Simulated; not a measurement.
## Calculated with an electronic-structure code: Cs2SeCl6, settings compared

Input:

```yaml
crystal:
  lattice:
    - [0.0, 5.145986, 5.145986]
    - [5.145986, 0.0, 5.145986]
    - [5.145986, 5.145986, 0.0]
  atoms:
    - { symbol: Se, position: [0.0, 0.0, 0.0] }
    - { symbol: Cs, position: [0.25, 0.25, 0.25] }
    - { symbol: Cs, position: [0.75, 0.75, 0.75] }
    - { symbol: Cl, position: [0.765, 0.235, 0.235] }
    - { symbol: Cl, position: [0.235, 0.765, 0.235] }
    - { symbol: Cl, position: [0.235, 0.765, 0.765] }
    - { symbol: Cl, position: [0.765, 0.235, 0.765] }
    - { symbol: Cl, position: [0.235, 0.235, 0.765] }
    - { symbol: Cl, position: [0.765, 0.765, 0.235] }
  symmetry: { tolerance: 0.0003 }
kpoints:
  mp_grid: { grid: [3, 3, 3], shift: [0, 0, 0] }
magnetization:
  spin_polarized: false
scf:
  occupations: { method: fermi_dirac }
hamiltonian:
  pseudopotentials: { kind: paw }
  xc: r2scan
basis:
  ecutwfc: 500
output:
  forces: true
  stress: true
  eigenvalues: true
  write_density: true
  write_potential: true
  elf: true
  volumetric_format: npy
```

The command:

```bash
dft run input.yaml --threads 1 --pin off --max-ram 2560MiB --backend cpu --events-out ev --progress --plain --runs-dir out
```

Origin of the cell: a database entry, scaled a little.

The smearing width isn't typed, so it takes its default of 0.1 eV.

Output of this run (shortened):

```
SCF iter   1: F=—  HF=-23363.314310 eV  Δρ=4.20e-3  dr2=4.16e-2  dr2_τ=4.76e-2  defer=2
SCF iter   2: F=—  HF=-23363.357624 eV  Δρ=2.05e-3  dr2=7.60e-3  dr2_τ=3.14e-4  defer=6
SCF iter   3: F=—  HF=-23363.355760 eV  Δρ=3.67e-4  dr2=3.56e-4  dr2_τ=3.41e-5  defer=6
SCF iter   4: F=—  HF=-23363.355752 eV  Δρ=1.29e-4  dr2=5.64e-5  dr2_τ=7.96e-6  defer=6
SCF iter   5: F=—  HF=-23363.355681 eV  Δρ=3.06e-5  dr2=2.39e-6  dr2_τ=1.38e-7  defer=6
SCF iter   6: F=—  HF=-23363.355682 eV  Δρ=8.02e-6  dr2=1.84e-7  dr2_τ=1.33e-8  defer=6
SCF iter   7: F=-23363.355683 eV  HF=-23363.355683 eV  Δρ=2.37e-6  dr2=1.57e-8  dr2_τ=1.58e-9
SCF 1 converged in 7 iterations: F = -23363.355683 eV  dr2 = 1.57e-8
SCF converged after 7 iterations
Free energy (F): -23363.355683 eV
Harris-Foulkes:  -23363.355683 eV  (|F-HF|=9.91e-9)
Internal energy: -23363.355682 eV  (E = F + TS)
E sigma→0 (E₀):  -23363.355682 eV
Entropy (-TS):   -0.000001 eV (-0.000 meV/atom)
Fermi energy:    3.739348 eV
--- Per-component energies (eV) ---
  E_band       = -741.812078
  E_kinetic    = 1362.186799
  E_local      = -5733.323656  (includes V_loc(G=0)·N_el)
  E_nonlocal   = -359.729521
  E_hartree    = 2463.473798
  E_xc         = -1046.454617
  E_vxc        = -1188.291446  (∫ρ·V_xc dr)
  E_paw        = -16113.819799  (= ΣΔE_a)
  E_vpaw       = 188.766546  (= ΣTr[D̂ρ^β])
  E_aug_tail   = 0.000011  (compensation charges beyond the density's cutoff)
  E_vtau       = 61.625460  (kinetic-family band-sum trace: ∫τ·v_τ [+ j·A + Jᵃ·Aᵃ] dr)
  E_ewald      = -3933.205245
  E_core_change = -2.483453  (= ΣΔE_core)
  E_smearing   = -0.000001  (= −TS)
  Σ components = -23363.355683   (vs F -23363.355683, Δ=0.00e0)
--- Forces (eV/Å), atoms counted from 1 ---
  atom   1  Se    -0.000000    -0.000000     0.000000
[… 3 lines left out …]
  atom   5  Cl     0.000000     0.040858    -0.000000
  atom   6  Cl    -0.040858     0.000000     0.000000
  atom   7  Cl    -0.000000    -0.040858     0.000000
  atom   8  Cl    -0.000000     0.000000     0.040858
  atom   9  Cl    -0.000000    -0.000000    -0.040858
  max |Σ_I F_I| component: 8.10e-18 eV/Å
--- Stress (GPa, compression-positive) ---
        0.538279       0.000000       0.000000
        0.000000       0.538279       0.000000
        0.000000       0.000000       0.538279
  P = ⅓ Tr σ = 0.5383 GPa (5.383 kbar)
```

The same input was run again with these changes:

1. `scf.convergence.dr2_threshold` default → 1.0e-11; `crystal.symmetry` { tolerance: 0.0003 } → { detect: false }
2. `basis.ecutwfc` 500 → "800 eV"; `scf.eigensolver.kind` default → davidson
3. `scf.n_extra_bands` default → 0; `scf.occupations` { method: fermi_dirac } → { method: fermi_dirac, width: 0.3 }; `scf.max_iter` default → 60

```csv
run,end,SCF iterations,P (GPa),max force component (eV/Å),moment (μB),ΔE(σ→0) (meV/atom)
base,converged,7,0.54,0.041,–,0
1,converged,11,0.54,0.041,–,0.00
2,converged,7,0.54,0.041,–,-0.71
3,input refused,0,–,–,–,–
```

Energies are compared only where functional, datasets, charge and starting cell are the same.

Time of the base run: 6.7 s of wall time on 1 CPU thread(s) of a shared host, from the program's own first density.
